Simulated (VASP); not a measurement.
## VASP 6.6.1 run: Cu$_{3}$N

INCAR

```
LASPH = .FALSE.
IBRION = -1
EDIFF = 1E-7
NELECT = 37.5
ENCUT = 520
SIGMA = 0.02
ISMEAR = -1
NSW = 0
LCHARG = .FALSE.
LREAL = .FALSE.
NBANDS = 27
PREC = Accurate
BMIX = 2
ISIF = 2
GGA = PE
LWAVE = .FALSE.
NELM = 120
```

KPOINTS

```
KPOINTS created by Atomic Simulation Environment
0
Gamma
6 6 6
0 0 0
```

POSCAR

```
Cu N
 1.0000000000000000
     3.7893700817000000    0.0000000000000000    0.0000000000000000
     0.0000000000000000    3.7893700817000000    0.0000000000000000
     0.0000000000000000    0.0000000000000000    3.8473474438999999
 Cu  N
   3   1
Cartesian
  1.8946850408500000  0.0000000000000000  0.0000000000000000
  0.0000000000000000  1.8946850408500000  0.0000000000000000
  0.0000000000000000  0.0000000000000000  1.9236737219500000
  0.0000000000000000  0.0000000000000000  0.0000000000000000
```

The recommended PBE PAW datasets give the neutral cell 38 valence electrons.

Command

```
mpirun -np 1 vasp_std
```

Q: Predict the outcome of this run.

A: It converged. Results: pressure -12.5 GPa.

OSZICAR

```
N       E                     dE             d eps       ncg     rms          rms(c)
DAV:   1     0.289984365454E+03    0.28998E+03   -0.16611E+04  2176   0.214E+03
DAV:   2     0.100070831558E+02   -0.27998E+03   -0.26644E+03  2169   0.364E+02
DAV:   3    -0.244683461396E+02   -0.34475E+02   -0.32743E+02  2784   0.154E+02
DAV:   4    -0.259062205049E+02   -0.14379E+01   -0.14202E+01  2940   0.351E+01
DAV:   5    -0.259228233513E+02   -0.16603E-01   -0.16590E-01  2813   0.362E+00    0.172E+01
DAV:   6    -0.221346256774E+02    0.37882E+01   -0.30908E+01  2539   0.124E+02    0.779E+00
DAV:   7    -0.207067408119E+02    0.14279E+01   -0.70304E+00  2693   0.570E+01    0.235E+00
DAV:   8    -0.206540245230E+02    0.52716E-01   -0.21962E-01  2909   0.733E+00    0.157E+00
DAV:   9    -0.206220607727E+02    0.31964E-01   -0.68782E-02  2761   0.135E+01    0.103E+00
DAV:  10    -0.206058737999E+02    0.16187E-01   -0.33795E-02  3078   0.880E+00    0.306E-01
DAV:  11    -0.206055628846E+02    0.31092E-03   -0.10127E-02  3593   0.256E+00    0.167E-01
DAV:  12    -0.206052747666E+02    0.28812E-03   -0.26535E-03  3299   0.139E+00    0.862E-02
DAV:  13    -0.206051972183E+02    0.77548E-04   -0.25566E-04  3057   0.254E-01    0.280E-02
DAV:  14    -0.206052165448E+02   -0.19326E-04   -0.11644E-04  2841   0.185E-01    0.253E-02
DAV:  15    -0.206052069911E+02    0.95537E-05   -0.55510E-05  2865   0.172E-01    0.324E-03
DAV:  16    -0.206052076540E+02   -0.66296E-06   -0.48462E-06  2476   0.246E-02    0.313E-03
DAV:  17    -0.206052078164E+02   -0.16236E-06   -0.11570E-06  2667   0.176E-02    0.160E-03
DAV:  18    -0.206052078744E+02   -0.57974E-07   -0.31500E-07  2357   0.162E-02
   1 F= -.20605208E+02 E0= -.20603347E+02  d E =-.372197E-02
```

The cell is charged and sits in a uniform background.

On sound settings PBE gives a gap of 0.19 eV on its mesh and a pressure of 2.5 GPa for the intended cell.

Time and hardware: the VASP run behind this (4 atoms in its input) needed 42 s on one MPI rank of Intel Xeon Platinum 8488C. The host was shared, so the time is rough.
